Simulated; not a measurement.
# AlRh (P4/mmm): notebook

Runs on AlRh. Level: PBE. Tasks: relaxation of the atoms.

All numbers are computed with an electronic-structure code; they aren't measurements. Logs are shortened: lines on timing, memory, paths and dates and some standing lists are left out, and cuts for length are marked.

## 1. The cell of the first run

Symmetry: P4/mmm, No. 123, tetragonal system. Conventional cell: a = 2.977 Å, b = 2.977 Å, c = 2.858 Å, α = 90.00°, β = 90.00°, γ = 90.00°. Around Rh (site symmetry 4/mmm) lie 8 Al at 2.54 Å and 2 Rh at 2.86 Å. Al (site symmetry 4/mmm) is surrounded by 8 Rh at 2.54 Å and 2 Al at 2.86 Å.

The cell comes from a database or a generator and needn't be the stable form of this composition.

## 2. Relaxation of the atoms, PBE (strained by -4 %)

input.yaml

```yaml
crystal:
  lattice:
    - [2.8582295712, 0.0, 0.0]
    - [0.0, 2.97732247, 0.0]
    - [0.0, 0.0, 2.97732247]
  atoms:
    - { symbol: Rh, position: [0.5, 0.5, 0.5] }
    - { symbol: Al, position: [0.0, 0.0, 0.0] }
hamiltonian:
  xc: pbe
  pseudopotentials: { kind: paw }
kpoints:
  mp_grid: { grid: [9, 9, 9] }
scf:
  occupations: { method: fermi_dirac, width: 0.05 }
output:
  forces: true
  stress: true
  eigenvalues: true
relax:
  f_tol: 0.01
  max_steps: 40
```

Potentials or basis: built-in PAW.

On the command line:

```bash
$ dft run input.yaml --threads 2 --pin off --max-ram 5632MiB --backend cpu --events-out ev --progress --plain --runs-dir out
```

Log:

```text
Warning: output.stress: scf.convergence.dr2_threshold = 1e-7 eV (the SCF's general default) is looser than the 2e-10 eV advised for a printed stress (1e-10 eV for each atom of the cell: 2). What an SCF threshold leaves in a stress goes as its square root, and in the free energy as the threshold itself, and one threshold admits the most on a small cell: of the crystals measured, under no hybrid functional and no lock of the moments, on runs that ended without the residual-converged pass, on stresses that held no estimate of that error, the worst erred by over 100 MPa in a component at 1e-7 eV an atom and by under 5 at 1e-10. Every solve of this run answers to scf.convergence.dr2_threshold, and the tensor of one is reported: a single SCF on the reported geometry and on this run's grids (its basis.xc_grid and basis.ecutrho_ratio typed), with scf.convergence.dr2_threshold at 2e-10 eV or tighter, prints it and tightens no other solve. Else set scf.convergence.dr2_threshold to 2e-10 eV or tighter. The threshold is an SCF's pass mark: one that does not reach it within its budget of iterations ends unconverged, or closes short of it on a stop that the run arms, and scf.convergence.dr2_threshold's page says what that costs each kind of run
Warning: RAYON_NUM_THREADS=2 ignored (pool sized by the plan → 2); use --threads N
Engine: dft, x86_64-unknown-linux-gnu
Pseudopotentials: kind: paw
Pseudopotential: Rh, paw, valence charge 17, recommended cutoff 420 eV (normal), Rh.paw
Pseudopotential: Al, paw, valence charge 3, recommended cutoff 420 eV (normal), Al.paw
Functional definition: PBE
  parameter kappa = 0.804
  parameter beta = 0.06672455060314922
  exchange = pbe_x(kappa = kappa, mu = beta*pi^2/3)
  correlation = pbe_c(beta = beta)
Crystal: 2 atoms, lattice volume = 25.337 Å³
Basis set: ecut = 420 eV, 477 PW (Γ), exchange–correlation on 40×40×40 points (8 copies of the dense FFT grid, shifted against one another)
Bands: 14, of which v1, the nominal top of the filled ones, is band 10 counted from 1 (9 counted from 0)
Symmetry: 16 space group operations
Space group: P4/mmm (ITA 123), of the structure as read, at distance tolerance 2.9e-5 Å
k-points: 75 of 729
Non-local potential: Rh, projectors of the file, l = 0: 3, l = 1: 2, l = 2: 2, l = 3: 1
Non-local potential: Al, projectors of the file, l = 0: 2, l = 1: 2, l = 2: 1
PAW form: soft (Blöchl's): semilocal exchange-correlation on the pseudo side does not see the compensation charge
PAW one-centre angular grid: Rh, 590 points (default); XC on 64 Gauss nodes
PAW one-centre angular grid: Al, 110 points (default); XC on 64 Gauss nodes
Initial density: superposition of atomic densities (neutral atoms: chi_scale 0, normalization atom), corrected by the library's trained network
Initial wavefunctions: pseudopotential atomic-orbital guess
Functional: x = pbe(κ = 0.804, μ = 0.2195149727645171), c = pbe(β = 0.06672455060314922)
SCF iter   1: F=—  HF=-6942.453183 eV  |F-HF|=—  |Δ(HF+E_count)|=         —  Δρ=4.85e-3  dr2=2.24e-3  ethr=1.77e-3  ⟨swp⟩=5.1  Hψ=5231  notcnv=0
preconditioner: auto → none  [metal: Δε(μ)=0.058 eV  Ē_g=9.688 eV  σ=0.050 eV  W_gap=0.28  n_scr=6 (ndim 8)  ℏωp=25.6 eV  f_vac=0.000  D(μ)=0.45/eV (n_scr^D=0)  sad-step TF]
SCF iter   2: F=—  HF=-6942.453430 eV  |F-HF|=—  |Δ(HF+E_count)|=   2.47e-4  Δρ=2.41e-3  dr2=6.51e-4  ethr=1.12e-5  ⟨swp⟩=2.2  Hψ=2041  notcnv=0
SCF iter   3: F=—  HF=-6942.453337 eV  |F-HF|=—  |Δ(HF+E_count)|=   9.30e-5  Δρ=2.15e-4  dr2=3.72e-6  ethr=3.25e-6  ⟨swp⟩=2.7  Hψ=1726  notcnv=0
SCF iter   4: F=—  HF=-6942.453297 eV  |F-HF|=—  |Δ(HF+E_count)|=   4.00e-5  Δρ=2.88e-5  dr2=1.21e-7  ethr=1.86e-8  ⟨swp⟩=2.7  Hψ=1834  notcnv=0
iter 5 did not close the SCF: its close was put off for the readings that it lacked (scf_convergence_deferred on its scf_iter line)
SCF iter   5: F=-6942.453297 eV  HF=-6942.453297 eV  |F-HF|=3.27e-11  |Δ(HF+E_count)|=   1.94e-8  Δρ=4.54e-6  dr2=1.54e-9  ethr=6.05e-10  ⟨swp⟩=2.5  Hψ=1478  notcnv=0
SCF iter   6: F=-6942.453297 eV  HF=-6942.453297 eV  |F-HF|=1.90e-10  |Δ(HF+E_count)|=  1.90e-10  Δρ=1.32e-6  dr2=3.00e-10  ethr=7.69e-12  ⟨swp⟩=1.3  Hψ=3189  notcnv=0
SCF 1 converged in 6 iterations: F = -6942.453297 eV  dr2 = 3.00e-10
relax step   1: F+E_penalty+E_count = -6942.45329726 eV  Δ(F+E_penalty+E_count) = +0.000e0 eV  max|allowed force component| = 6.114e-30 eV/Å  Δτ_max = 0.0000 Å  (6 SCF iters, accepted)
SCF converged after 6 iterations
Free energy (F): -6942.453297 eV
Harris-Foulkes:  -6942.453297 eV  (|F-HF|=1.90e-10)
Internal energy: -6942.449461 eV  (E = F + TS)
E sigma→0 (E₀):  -6942.451379 eV
Entropy (-TS):   -0.003836 eV (-1.918 meV/atom)
Fermi energy:    17.936663 eV
--- Per-component energies (eV) ---
  E_band       = -130.373382
  E_kinetic    = 605.412444
  E_local      = -2127.747693  (includes V_loc(G=0)·N_el)
  E_nonlocal   = 365.032534
  E_hartree    = 807.835226
  E_xc         = -265.203752
  E_vxc        = -312.284322  (∫ρ·V_xc dr)
  E_paw        = -4055.412559  (= ΣΔE_a)
  E_vpaw       = -276.458550  (= ΣTr[D̂ρ^β])
  E_aug_tail   = 0.000881  (compensation charges beyond the density's cutoff)
  E_ewald      = -2272.366541
  E_smearing   = -0.003836  (= −TS)
  E_closure    = -0.000000  (closes the sum)
  Σ components = -6942.453297   (vs F -6942.453297, Δ=0.00e0)
--- Forces (eV/Å), atoms counted from 1 ---
  atom   1  Rh     0.00000000     0.00000000     0.00000000
  atom   2  Al     0.00000000     0.00000000     0.00000000
  max |Σ_I F_I| component: 1.30e-29 eV/Å
--- Stress (GPa, compression-positive) ---
       22.342043      -0.000000       0.000000
       -0.000000      11.120507       0.000000
        0.000000       0.000000      11.120507
  P = ⅓ Tr σ = 14.8610 GPa (148.610 kbar)
--- Band table (eV; the first three rows and the last of 75) ---
  k-point 0: bands = ["-60.9705", "-28.8644", "-28.8644", "-28.7770", "6.8337", "12.7080", "12.7311", "16.0131", "16.2988", "16.2988", "22.7535", "22.7535", "24.0899", "27.5644"]
  k-point 1: bands = ["-60.9692", "-28.8823", "-28.8630", "-28.7756", "7.0694", "12.7805", "12.7986", "15.7758", "16.0995", "16.3216", "21.6482", "23.1907", "24.4838", "27.1871"]
  k-point 2: bands = ["-60.9661", "-28.9274", "-28.8593", "-28.7721", "7.7522", "12.8478", "12.9889", "15.2578", "15.6499", "16.3800", "19.8483", "24.3060", "25.5148", "26.2093"]
  k-point 74: bands = ["-60.9333", "-28.9706", "-28.9704", "-28.9645", "11.6992", "11.8854", "11.9176", "17.0707", "17.3140", "19.7040", "20.3488", "20.9902", "21.2033", "24.9380"]
--- Relaxed structure (1 steps of the walk, 1 accepted, 0 SCFs on fresh bases) ---
  F+E_penalty+E_count = -6942.45329726 eV   max|allowed force component| = 6.114e-30 eV/Å
  atoms:
    - { symbol: Rh, position: [0.5, 0.5, 0.5] }
    - { symbol: Al, position: [0.0, 0.0, 0.0] }
```

Run time: 0.7 s. Hardware: 2 threads of Intel Xeon Platinum 8488C (Sapphire Rapids), shared host; peak memory 0.37 GiB.

Results:

```yaml
Free_energy: -6942.4533 eV
Pressure_after_relaxing: 14.9 GPa
Band_gap_on_the_k_mesh: none (metal or under the smearing width)
```

Stress tensor (GPa, compression positive):
```
22.34  0.00  0.00
 0.00 11.12  0.00
 0.00  0.00 11.12
```

Final structure:
```cif
data_structure
_symmetry_space_group_name_H-M 'P 1'
_symmetry_Int_Tables_number 1
_cell_length_a 2.8582
_cell_length_b 2.9773
_cell_length_c 2.9773
_cell_angle_alpha 90.000
_cell_angle_beta 90.000
_cell_angle_gamma 90.000
_cell_volume 25.34
loop_
_atom_site_label
_atom_site_type_symbol
_atom_site_fract_x
_atom_site_fract_y
_atom_site_fract_z
_atom_site_occupancy
Rh1 Rh 0.50000 0.50000 0.50000 1
Al1 Al 0.00000 0.00000 0.00000 1
```

Levels at points of the mesh, in eV from the Fermi level:
```csv
k point,band 7,band 8,band 9,band 10,band 11,band 12,band 13,band 14
"(0.00, 0.00, 0.00)",-5.21,-1.92,-1.64,-1.64,4.82,4.82,6.15,9.63
```

Caveat: the relaxation stopped at its first step, so nothing moved; the thresholds are loose for stress.

## 3. Relaxation of the atoms, PBE (strained by -2 %)

input.yaml, as its differences from that of step 2:

```diff
@@ -2,3 +2,3 @@
   lattice:
-    - [2.8582295712, 0.0, 0.0]
+    - [2.9177760206, 0.0, 0.0]
     - [0.0, 2.97732247, 0.0]
```

Potentials or basis: built-in PAW.

On the command line:

```bash
$ dft run input.yaml --threads 2 --pin off --max-ram 5632MiB --backend cpu --events-out ev --progress --plain --runs-dir out
```

Log:

```text
Warning: output.stress: scf.convergence.dr2_threshold = 1e-7 eV (the SCF's general default) is looser than the 2e-10 eV advised for a printed stress (1e-10 eV for each atom of the cell: 2). What an SCF threshold leaves in a stress goes as its square root, and in the free energy as the threshold itself, and one threshold admits the most on a small cell: of the crystals measured, under no hybrid functional and no lock of the moments, on runs that ended without the residual-converged pass, on stresses that held no estimate of that error, the worst erred by over 100 MPa in a component at 1e-7 eV an atom and by under 5 at 1e-10. Every solve of this run answers to scf.convergence.dr2_threshold, and the tensor of one is reported: a single SCF on the reported geometry and on this run's grids (its basis.xc_grid and basis.ecutrho_ratio typed), with scf.convergence.dr2_threshold at 2e-10 eV or tighter, prints it and tightens no other solve. Else set scf.convergence.dr2_threshold to 2e-10 eV or tighter. The threshold is an SCF's pass mark: one that does not reach it within its budget of iterations ends unconverged, or closes short of it on a stop that the run arms, and scf.convergence.dr2_threshold's page says what that costs each kind of run
Warning: RAYON_NUM_THREADS=2 ignored (pool sized by the plan → 2); use --threads N
Engine: dft, x86_64-unknown-linux-gnu
Pseudopotentials: kind: paw
Pseudopotential: Rh, paw, valence charge 17, recommended cutoff 420 eV (normal), Rh.paw
Pseudopotential: Al, paw, valence charge 3, recommended cutoff 420 eV (normal), Al.paw
Functional definition: PBE
[... 61 lines left out ...]
--- Band table (eV; the first three rows and the last of 75) ---
  k-point 0: bands = ["-61.3655", "-29.2467", "-29.2467", "-29.2042", "6.5478", "12.4198", "12.4338", "15.6984", "15.8340", "15.8340", "22.4583", "22.4583", "23.1048", "27.1126"]
  k-point 1: bands = ["-61.3643", "-29.2643", "-29.2452", "-29.2028", "6.7822", "12.4937", "12.5041", "15.4676", "15.6222", "15.8573", "21.3181", "22.8841", "23.5091", "26.7195"]
  k-point 2: bands = ["-61.3612", "-29.3090", "-29.2416", "-29.1992", "7.4619", "12.5696", "12.6954", "14.9615", "15.1500", "15.9171", "19.4887", "23.9748", "24.5583", "25.7722"]
  k-point 74: bands = ["-61.3327", "-29.3563", "-29.3562", "-29.3499", "11.4002", "11.5962", "11.6098", "16.6935", "16.8146", "19.2380", "19.7924", "20.5711", "20.6726", "24.5122"]
--- Relaxed structure (1 steps of the walk, 1 accepted, 0 SCFs on fresh bases) ---
  F+E_penalty+E_count = -6942.51108620 eV   max|allowed force component| = 3.303e-30 eV/Å
  atoms:
    - { symbol: Rh, position: [0.5, 0.5, 0.5] }
    - { symbol: Al, position: [0.0, 0.0, 0.0] }
```

Wall time 0.66 s (2 threads of Intel Xeon Platinum 8488C (Sapphire Rapids), shared host); peak memory 0.37 GiB.

Results:

- Free energy: -6942.5111 eV
- Pressure after relaxing: 9.5 GPa
- Band gap on the k mesh: none (metal or under the smearing width)

Stress tensor (GPa, compression positive):
```
12.95  0.00  0.00
 0.00  7.78  0.00
 0.00  0.00  7.78
```

Final structure:
```xyz
2
Lattice="2.9178 0.0000 0.0000 0.0000 2.9773 0.0000 0.0000 0.0000 2.9773" Properties=species:S:1:pos:R:3 pbc="T T T"
Rh    1.4589    1.4887    1.4887
Al    0.0000    0.0000    0.0000
```

Levels at points of the mesh, in eV from the Fermi level:
```
           k point  band 7  band 8  band 9  band 10  band 11  band 12  band 13  band 14
(0.00, 0.00, 0.00)   -5.05   -1.79   -1.65    -1.65     4.97     4.97     5.62     9.63
```

Caveat: the relaxation stopped at its first step, so nothing moved; the thresholds are loose for stress.
